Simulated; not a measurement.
**H4BrN: rattling a relaxed structure**

Theory: DFT PBEsol, scalar-relativistic, plane waves, PAW. Cutoff 420 eV; k points 6×6×6 on the computed 6-atom cell (Γ-centred); Gaussian smearing, width 0.02 eV; no spin polarisation.

The cell below (6 atoms, P-43m (No. 215)) is relaxed within its symmetry. It is a trial structure, and others of H4BrN can lie lower.

```
H Br N
1.0
     3.96825    0.00000    0.00000
     0.00000    3.96825    0.00000
     0.00000    0.00000    3.96825
H Br N
4 1 1
Direct
  0.15235 0.15235 0.15235
  0.15235 0.84765 0.84765
  0.84765 0.84765 0.15235
  0.84765 0.15235 0.84765
  0.50000 0.50000 0.50000
  0.00000 0.00000 0.00000
```

For the test it was strained at random by about 1.5 %, the atoms were moved at random (σ = 0.15 Å), and all was relaxed without symmetry on a coarse k mesh with 0.1 eV smearing.

No dispersion correction is applied, so the spacing between layers, chains or molecules is poorly fixed, and with it the volume and density.

Q: What happens?

A: It returns to P-43m (No. 215), within 1 meV/atom of the start's energy. So it is a local minimum, stable against the distortions that fit this cell and this draw; softer or longer ones aren't excluded.

Cost: 3 runs of about 0.62 core-minutes in all, on Arm Neoverse V2 (shared hosts).